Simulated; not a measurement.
The geometry is COD entry 1522417, unchecked; take it as a test cell.

An input for VPt₃ and the output that it gave: DFT, PBE, all-electron LAPW, scalar-relativistic.

```yaml
crystal:
  lattice:
    - [3.87, 0.0, 0.0]
    - [0.0, 3.87, 0.0]
    - [0.0, 0.0, 3.87]
  atoms:
    - { symbol: V, position: [0.0, 0.0, 0.0], spin: 1.5 }
    - { symbol: Pt, position: [0.0, 0.5, 0.5] }
    - { symbol: Pt, position: [0.5, 0.0, 0.5] }
    - { symbol: Pt, position: [0.5, 0.5, 0.0] }
magnetization:
  spin_polarized: true
kpoints:
  mp_grid: { grid: [10, 10, 10] }
  band_path:
    path:
      - [0.0, 0.0, 0.0]
      - [0.0, 0.5, 0.0]
      - [0.5, 0.5, 0.0]
      - [0.0, 0.0, 0.0]
      - [0.5, 0.5, 0.5]
      - [0.0, 0.5, 0.0]
      - [0.5, 0.5, 0.5]
      - [0.5, 0.5, 0.0]
    npoints: 8
scf:
  occupations: { method: fermi_dirac, width: 0.05 }
hamiltonian:
  xc: pbe
  pseudopotentials: { kind: all_electron, lapw: { basis_error: 0.001 } }
output:
  forces: true
  stress: true
  eigenvalues: true
  fatbands: true
  populations: true
  dos: { projected: true, de: 0.2, e_range: [-14, 8] }
```

What the program printed:

```
V: projections on atomic orbitals take those of the free atom 1s2 2s2 2p6 3s2 3p6 3d3 4s2, of charge +0.00 (hamiltonian.pseudopotentials.projection_atoms)
Pt: projections on atomic orbitals take those of the free atom 1s2 2s2 2p6 3s2 3p6 3d10 4s2 4p6 4d10 4f14 5s2 5p6 5d9 6s1, of charge +0.00 (hamiltonian.pseudopotentials.projection_atoms)
LAPW: plane waves up to 8.555 Å⁻¹, error target 1.0e-3 eV per atom; small_component_spin mean_spin; V in spheres of 1.368 Å, 13 of its electrons in bands, Dirac shells []; Pt in spheres of 1.368 Å, 42 of its electrons in bands, Dirac shells []
Engine: dft
Pseudopotentials: kind: all_electron
Pseudopotential: V, LAPW, valence charge 13, Koelling and Harmon's equation, gaussian nucleus
Pseudopotential: Pt, LAPW, valence charge 42, Koelling and Harmon's equation, gaussian nucleus
Functional definition: PBE
  parameter kappa = 0.804
  parameter beta = 0.06672455060314922
  exchange = pbe_x(kappa = kappa, mu = beta*pi^2/3)
  correlation = pbe_c(beta = beta)
Crystal: 4 atoms, lattice volume = 57.961 Å³
Basis set: ecut = 278.8654287245642 eV, 619 PW (Γ), exchange–correlation at level 2
Bands: 85, of which v1, the nominal top of the filled ones, is band 70 counted from 1 (69 counted from 0)
Symmetry: 48 space group operations
Space group: Pm-3m (ITA 221), of the structure as read, at distance tolerance 3.9e-5 Å
Magnetic group: BNS 221.92 (UNI 1594), of the structure as read, at distance tolerance 3.9e-5 Å
k-points: 56 of 1000
Non-local potential: V, projectors of the file, none
Non-local potential: Pt, projectors of the file, none
Initial density: superposition of atomic densities (chi_scale 0.1, normalization cell, long waves kept (reshape's long-wave potential 0.00 eV rms))
Starting moments: Σ|m| = 1.5 μB on 1 of 4 sites
Initial wavefunctions: plane waves of lowest kinetic energy (no species holds an atomic orbital)
Functional: x = pbe(κ = 0.804, μ = 0.2195149727645171), c = pbe(β = 0.06672455060314922)
iter 1 solved again at ethr=3.05e-3 eV; its pass at ethr=1.00e-1 eV (dr2=4.24e0 eV) is discarded
SCF iter   1: F=—  HF=-1528708.257977 eV  |F-HF|=—  |Δ(HF+E_count)|=         —  Δρ=3.70e-2 (↑3.70e-2 ↓2.58e-2)  dr2=4.24e0  dr2_m=4.30e-2  M=1.774 μB ∫|m|=2.043 μB  β_m=0.30  ethr=3.05e-3  ⟨swp⟩=2.0  Hψ=58825  notcnv=0
Mixer restart at iter 1: flushing history
preconditioner: auto → Kerker (q_TF=auto, 3.156 Å⁻¹)  [metal: Δε(μ)=0.003 eV  Ē_g=11.513 eV  σ=0.050 eV  W_gap=0.02  n_scr=26 (ndim 8)  ℏωp=28.9 eV  f_vac=0.000  D(μ)=3.63/eV (n_scr^D=32)]
spin=Collinear: Kerker preconditioning applied to the charge; magnetization (m = ρ↑ − ρ↓) channel mixes plain (no charge-response kernel on spin).
iter 2 solved again at ethr=1.19e-4 eV; its pass at ethr=3.05e-3 eV (dr2=1.65e-1 eV) is discarded
SCF iter   2: F=—  HF=-1528705.903633 eV  |F-HF|=—  |Δ(HF+E_count)|=    2.35e0  Δρ=9.57e-3 (↑9.57e-3 ↓8.46e-3)  dr2=1.65e-1  dr2_m=5.13e-3  M=1.277 μB ∫|m|=1.616 μB  β_m=0.30  ethr=1.19e-4  ⟨swp⟩=2.0  Hψ=47348  notcnv=0
SCF iter   3: F=—  HF=-1528705.830247 eV  |F-HF|=—  |Δ(HF+E_count)|=         —  Δρ=8.23e-3 (↑8.23e-3 ↓6.65e-3)  dr2=2.11e-1  dr2_m=1.80e-3  M=1.343 μB ∫|m|=1.746 μB  β_m=0.39  ethr=1.19e-4  ⟨swp⟩=2.0  Hψ=28565  notcnv=0
the basis was enlarged: its passes take 2.8 MiB over the memory plan, 2 of 2 planned eigensolver slots
SCF iter   4: F=—  HF=-1528705.785425 eV  |F-HF|=—  |Δ(HF+E_count)|=   4.48e-2  Δρ=4.34e-3 (↑4.34e-3 ↓3.50e-3)  dr2=6.61e-2  dr2_m=6.62e-4  M=1.303 μB ∫|m|=1.772 μB  β_m=0.60  ethr=1.19e-4  ⟨swp⟩=2.0  Hψ=26343  notcnv=0
SCF iter   5: F=—  HF=-1528705.787948 eV  |F-HF|=—  |Δ(HF+E_count)|=   2.52e-3  Δρ=1.38e-3 (↑1.38e-3 ↓1.32e-3)  dr2=7.36e-3  dr2_m=5.13e-5  M=1.262 μB ∫|m|=1.790 μB  β_m=0.64  ethr=4.76e-5  ⟨swp⟩=2.0  Hψ=27417  notcnv=0
SCF iter   6: F=—  HF=-1528705.786552 eV  |F-HF|=—  |Δ(HF+E_count)|=   1.40e-3  Δρ=6.76e-4 (↑6.23e-4 ↓6.76e-4)  dr2=1.97e-3  dr2_m=5.42e-6  M=1.257 μB ∫|m|=1.804 μB  β_m=0.76  ethr=5.30e-6  ⟨swp⟩=2.0  Hψ=27677  notcnv=0
SCF iter   7: F=—  HF=-1528705.786279 eV  |F-HF|=—  |Δ(HF+E_count)|=   2.73e-4  Δρ=3.14e-4 (↑3.14e-4 ↓2.94e-4)  dr2=5.33e-4  dr2_m=2.16e-6  M=1.256 μB ∫|m|=1.807 μB  β_m=0.88  ethr=1.42e-6  ⟨swp⟩=2.0  Hψ=27674  notcnv=0
SCF iter   8: F=—  HF=-1528705.786286 eV  |F-HF|=—  |Δ(HF+E_count)|=   6.68e-6  Δρ=8.22e-5 (↑8.22e-5 ↓6.39e-5)  dr2=3.56e-6  dr2_m=1.90e-6  M=1.251 μB ∫|m|=1.798 μB  β_m=0.94  ethr=3.84e-7  ⟨swp⟩=2.0  Hψ=27676  notcnv=0
SCF iter   9: F=—  HF=-1528705.786283 eV  |F-HF|=—  |Δ(HF+E_count)|=   2.36e-6  Δρ=8.32e-5 (↑8.32e-5 ↓2.79e-5)  dr2=1.13e-5  dr2_m=7.90e-7  M=1.251 μB ∫|m|=1.797 μB  β_m=0.97  ethr=2.56e-9  ⟨swp⟩=3.0  Hψ=29400  notcnv=0
SCF iter  10: F=—  HF=-1528705.786282 eV  |F-HF|=—  |Δ(HF+E_count)|=   1.68e-6  Δρ=8.61e-6 (↑8.61e-6 ↓5.43e-6)  dr2=1.86e-7  dr2_m=5.75e-9  M=1.252 μB ∫|m|=1.798 μB  β_m=0.98  ethr=2.56e-9  ⟨swp⟩=2.1  Hψ=27680  notcnv=0
SCF iter  11: F=—  HF=-1528705.786282 eV  |F-HF|=—  |Δ(HF+E_count)|=   2.61e-8  Δρ=9.29e-6 (↑9.29e-6 ↓3.80e-6)  dr2=2.30e-7  dr2_m=6.36e-9  M=1.252 μB ∫|m|=1.798 μB  β_m=0.98  ethr=1.34e-10  ⟨swp⟩=2.0  Hψ=27670  notcnv=0
SCF iter  12: F=—  HF=-1528705.786282 eV  |F-HF|=—  |Δ(HF+E_count)|=   2.96e-8  Δρ=2.90e-6 (↑2.90e-6 ↓1.65e-6)  dr2=1.62e-8  dr2_m=6.11e-10  M=1.252 μB ∫|m|=1.798 μB  β_m=0.90  ethr=1.34e-10  ⟨swp⟩=2.0  Hψ=27670  notcnv=0
SCF iter  13: F=-1528705.786281 eV  HF=-1528705.786282 eV  |F-HF|=2.58e-8  |Δ(HF+E_count)|=   8.38e-9  Δρ=1.82e-6 (↑1.82e-6 ↓1.01e-6)  dr2=8.93e-9  dr2_m=1.86e-10  M=1.252 μB ∫|m|=1.798 μB  ethr=1.54e-11 (applied; sched 1.17e-11)  ⟨swp⟩=2.0  Hψ=27670  notcnv=0
SCF 1 converged in 13 iterations: F = -1528705.786281 eV  dr2 = 8.93e-9
NSCF: frozen V_eff on 57 k-points
SCF converged after 13 iterations
Magnetization: 1.2519 μB (70.1260 up, 68.8740 down)
Absolute magnetization: 1.7976 μB (∫|ρ↑−ρ↓|)
Spin contamination: 0.1491 ħ² per cell (⟨S²⟩ above its minimum at these occupations)
Per-site moments (μB) at R_I (Å): [(1.451012260363365, 1.368251601207425), (-0.08259647733284226, 1.368251601207425), (-0.08259647733284226, 1.368251601207425), (-0.08259647733284226, 1.368251601207425)]
Free energy (F): -1528705.786281 eV
Harris-Foulkes:  -1528705.786282 eV  (|F-HF|=2.58e-8)
Internal energy: -1528705.751276 eV  (E = F + TS)
E sigma→0 (E₀):  -1528705.768779 eV
Entropy (-TS):   -0.035006 eV (-8.751 meV/atom)
Fermi energy:    27.078292 eV
--- Per-component energies (eV) ---
  E_band       = -10225.410310
  E_kinetic    = 1732787.048273
  E_xc         = -30320.458792
  E_electrostatic = -3231172.340756  (all electrons and nuclei)
  E_smearing   = -0.035006  (= −TS)
  E_closure    = 0.000000  (closes the sum)
  E_atoms      = -1528677.337065  (free atoms, spherical and without spin; not in F)
  Σ components = -1528705.786281   (vs F -1528705.786281, Δ=0.00e0)
  Basis errors (estimates in eV, not in F): energy 2.0e-4 per atom: plane waves 1.3e-4 (9.8e-5 summed), levels above the bands 8.3e-132, relativity 5.9e-8, radial functions 6.3e-5, core shells 1.6e-7; eigenvalues (radial functions only) 3.1e-6; not estimated: angular momenta, meshes, grids; target (lapw.basis_error) 1.0e-3; muffin-tin radii V 1.368 Å, Pt 1.368 Å
--- Forces (eV/Å), atoms counted from 1 ---
  atom   1  V     -0.00000000     0.00000000     0.00000000
  atom   2  Pt     0.00000000    -0.00000000     0.00000000
  atom   3  Pt     0.00000000    -0.00000000    -0.00000000
  atom   4  Pt     0.00000000    -0.00000000     0.00000000
  max |Σ_I F_I| component: 1.80e-29 eV/Å
--- Stress (GPa, compression-positive) ---
        9.926069      -0.000000       0.000000
       -0.000000       9.926069       0.000000
        0.000000       0.000000       9.926069
  P = ⅓ Tr σ = 9.9261 GPa (99.261 kbar)
--- Band table (eV; the first three rows and the last of 112) ---
  k-point 0 ↑: bands = ["-276.6077", "-276.6077", "-276.6077", "-276.6042", "-276.6042", "-276.6042", "-276.6042", "-276.6042", "-276.6042", "-276.5992", "-276.5992", "-276.5992", "-276.5600", "-276.5600", "-276.5600", "-71.8208", "-71.7804", "-71.7804", "-40.3523", "-40.3499", "-40.3499", "-40.3462", "-40.3462", "-40.3462", "-40.3349", "-40.3349", "-40.3349", "-40.3341", "-40.3341", "-40.3341", "-40.3194", "-40.3194", "-40.3194", "-40.3185", "-40.3185", "-40.3185", "-40.3031", "-40.3031", "-40.3031", "-38.3240", "-26.2106", "-26.2106", "-26.2106", "-25.9807", "-25.9807", "-25.9807", "-25.8424", "-25.8424", "-25.8424", "-12.1493", "-12.1493", "-12.1493", "16.8778", "19.6365", "20.1606", "20.1606", "20.4241", "20.4241", "20.4241", "23.6147", "23.6147", "23.6147", "25.5762", "25.5762", "26.8769", "27.4265", "27.4265", "27.4265", "27.8190", "27.8190", "28.4751", "28.4751", "28.4751", "28.7831", "28.7831", "28.7831", "35.7601", "35.7601", "38.5523", "38.5523", "38.5523", "38.7533", "38.7533", "38.7533", "38.7679"]
  k-point 1 ↑: bands = ["-276.6077", "-276.6077", "-276.6077", "-276.6042", "-276.6042", "-276.6042", "-276.6042", "-276.6042", "-276.6042", "-276.5992", "-276.5992", "-276.5992", "-276.5600", "-276.5600", "-276.5600", "-71.8199", "-71.7813", "-71.7804", "-40.3523", "-40.3500", "-40.3499", "-40.3461", "-40.3461", "-40.3461", "-40.3349", "-40.3349", "-40.3349", "-40.3341", "-40.3341", "-40.3341", "-40.3194", "-40.3193", "-40.3193", "-40.3186", "-40.3186", "-40.3186", "-40.3031", "-40.3031", "-40.3031", "-38.3240", "-26.2054", "-26.2054", "-26.2020", "-25.9821", "-25.9821", "-25.9811", "-25.8518", "-25.8462", "-25.8462", "-12.1510", "-12.1497", "-12.1497", "17.0127", "19.7238", "20.2073", "20.2725", "20.4735", "20.5070", "20.5070", "23.5311", "23.6586", "23.6586", "25.4609", "25.5998", "26.7501", "26.7621", "26.7621", "27.4269", "27.6605", "27.7585", "28.0453", "28.0453", "28.2157", "28.4743", "29.8002", "29.8002", "35.5980", "36.1469", "38.4614", "38.5105", "38.5105", "38.6192", "38.9684", "38.9684", "39.1405"]
  k-point 2 ↑: bands = ["-276.6077", "-276.6077", "-276.6077", "-276.6042", "-276.6042", "-276.6042", "-276.6042", "-276.6042", "-276.6042", "-276.5992", "-276.5992", "-276.5992", "-276.5600", "-276.5600", "-276.5600", "-71.8174", "-71.7838", "-71.7804", "-40.3521", "-40.3501", "-40.3499", "-40.3461", "-40.3461", "-40.3461", "-40.3349", "-40.3349", "-40.3349", "-40.3342", "-40.3342", "-40.3341", "-40.3194", "-40.3193", "-40.3193", "-40.3186", "-40.3186", "-40.3186", "-40.3031", "-40.3031", "-40.3031", "-38.3240", "-26.1911", "-26.1911", "-26.1769", "-25.9867", "-25.9867", "-25.9821", "-25.8789", "-25.8562", "-25.8562", "-12.1554", "-12.1506", "-12.1506", "17.4057", "19.9672", "20.3295", "20.5952", "20.6156", "20.7535", "20.7535", "23.3011", "23.7701", "23.7701", "25.1313", "25.6579", "25.6909", "25.6909", "26.3729", "26.6949", "27.4279", "27.5548", "27.6000", "27.6000", "27.6103", "28.4723", "31.1574", "31.1574", "35.2120", "36.3350", "38.1178", "38.1178", "38.3631", "39.0011", "39.8087", "39.8087", "39.9572"]
  k-point 55 ↓: bands = ["-276.6186", "-276.6186", "-276.6186", "-276.6107", "-276.6107", "-276.6107", "-276.6107", "-276.6107", "-276.6107", "-276.6002", "-276.6002", "-276.6002", "-276.5685", "-276.5685", "-276.5685", "-71.8374", "-71.8374", "-71.8374", "-40.3644", "-40.3644", "-40.3644", "-40.3517", "-40.3517", "-40.3472", "-40.3463", "-40.3463", "-40.3463", "-40.3448", "-40.3448", "-40.3448", "-40.3295", "-40.3295", "-40.3295", "-40.3266", "-40.3266", "-40.3266", "-40.3165", "-40.3143", "-40.3143", "-36.8998", "-26.3855", "-26.2242", "-26.2242", "-26.2242", "-25.9173", "-25.9173", "-25.9078", "-25.9078", "-25.9078", "-10.7489", "-10.7489", "-10.7489", "19.7390", "19.7390", "19.7390", "20.1054", "22.7178", "22.7178", "22.7178", "23.6457", "23.6457", "23.6457", "24.3647", "24.3647", "26.2778", "26.6060", "26.6060", "26.6060", "26.8809", "26.8809", "26.8809", "28.6152", "28.6152", "28.6152", "29.1391", "29.1391", "33.0222", "33.0222", "33.0222", "36.3497", "41.3459", "41.4918", "41.4918", "41.4918", "46.1092"]
--- Löwdin populations: 4 sites ---
  site symbol       q [e]    m [muB]
     0      V     22.7042     1.5506
     1     Pt     77.8961    -0.0993
     2     Pt     77.8961    -0.0993
     3     Pt     77.8961    -0.0993
  spilling = 0.002363 (of n_electrons = 257.000000)
```

The magnetic state is the one reached from the start moments; no search over orders was made, so it needn't be the ground state.

The run behind this (4 atoms in its input) took 4.4 min (wall time) on one thread (processor not recorded). The program was a development build.
